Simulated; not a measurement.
# InCl: ab initio molecular dynamics

Computed with DFT PBE+D3(BJ), scalar-relativistic, plane waves, PAW. Settings: plane waves to 420 eV, k-mesh 2×2×2 (shifted by 0.5, 0.5, 0.5 steps), Fermi–Dirac smearing 0.039 eV. The mesh is coarse. No spin polarisation.

16 atoms, starting at 1.01 times the perfect crystal's volume (space group Cmcm, the cell as given, not relaxed at this level); constant energy, velocities drawn at 450 K, fixed cell; 25 steps of 1.5 fs. The run is short and not equilibrated.

First frame:

```
CELL_PARAMETERS angstrom
2.17062 6.12793 -4.44843
2.17062 6.12793 4.44843
8.68249 0.00000 0.00000
ATOMIC_POSITIONS crystal
In 0.73470 0.48470 0.19515
In 0.23470 0.98470 0.19515
In 0.73470 0.48470 0.69515
In 0.23470 0.98470 0.69515
In 0.76530 0.01530 0.30485
In 0.26530 0.51530 0.30485
In 0.76530 0.01530 0.80485
In 0.26530 0.51530 0.80485
Cl 0.53457 0.78457 0.42021
Cl 0.03457 0.28457 0.42021
Cl 0.53457 0.78457 0.92021
Cl 0.03457 0.28457 0.92021
Cl 0.96543 0.71543 0.07979
Cl 0.46543 0.21543 0.07979
Cl 0.96543 0.71543 0.57979
Cl 0.46543 0.21543 0.57979
```

* Mean temperature over the second half: 389 K
* Mean pressure over the second half (kinetic part included): 0.1 GPa
* Mean potential energy above the perfect crystal (as given, at volume ratio 1; besides heat the difference comes from the crystal's own forces of up to 0.12 eV/Å; its own run had another smearing, without effect beside its gap): 8 meV/atom
* Drift of the conserved energy over the run: 0.0017 meV/atom
* Mean-square drift of Cl from first to last step (mean shift of all atoms removed): 0.02 Å²
* Mean-square drift of In from first to last step (mean shift of all atoms removed): 0.02 Å²

Pair distribution functions g(r), second half of the run, up to half the cell's height:

| r (Å) | Cl-In | In-In |
| --- | --- | --- |
| 2.65 | 0.0 | 0.0 |
| 2.75 | 2.3 | 0.0 |
| 2.85 | 2.6 | 0.0 |
| 2.95 | 2.4 | 0.0 |
| 3.05 | 3.7 | 0.0 |
| 3.15 | 5.9 | 0.0 |
| 3.25 | 5.9 | 0.0 |
| 3.35 | 1.6 | 0.4 |
| 3.45 | 0.2 | 5.5 |
| 3.55 | 0.0 | 1.9 |

Along the run (potential energy from its first value; pressure with the kinetic part):

| t (fs) | T (K) | ΔE_pot (meV/atom) | P (GPa) |
| --- | --- | --- | --- |
| 0.0 | 450 | 0.0 | -0.1 |
| 1.5 | 449 | 0.1 | -0.1 |
| 3.0 | 448 | 0.2 | -0.1 |
| 4.5 | 447 | 0.4 | -0.1 |
| 6.0 | 445 | 0.6 | -0.1 |
| 7.5 | 443 | 0.9 | -0.1 |
| 9.0 | 441 | 1.1 | -0.1 |
| 10.5 | 438 | 1.5 | -0.1 |
| 12.0 | 435 | 1.8 | -0.1 |
| 13.5 | 432 | 2.2 | -0.1 |
| 15.0 | 429 | 2.6 | -0.1 |
| 16.5 | 425 | 3.0 | -0.1 |
| 18.0 | 421 | 3.5 | -0.1 |
| 19.5 | 417 | 4.0 | 0.0 |
| 21.0 | 413 | 4.5 | 0.0 |
| 22.5 | 408 | 5.0 | 0.0 |
| 24.0 | 404 | 5.6 | 0.0 |
| 25.5 | 399 | 6.2 | 0.0 |
| 27.0 | 394 | 6.8 | 0.0 |
| 28.5 | 389 | 7.4 | 0.1 |
| 30.0 | 384 | 8.0 | 0.1 |
| 31.5 | 379 | 8.6 | 0.1 |
| 33.0 | 374 | 9.2 | 0.1 |
| 34.5 | 368 | 9.9 | 0.1 |
| 36.0 | 363 | 10.5 | 0.2 |
| 37.5 | 358 | 11.2 | 0.2 |

Cost: 1 run of about 6.6 core-minutes (earlier runs that led there not counted), on Arm Neoverse V1 (shared hosts).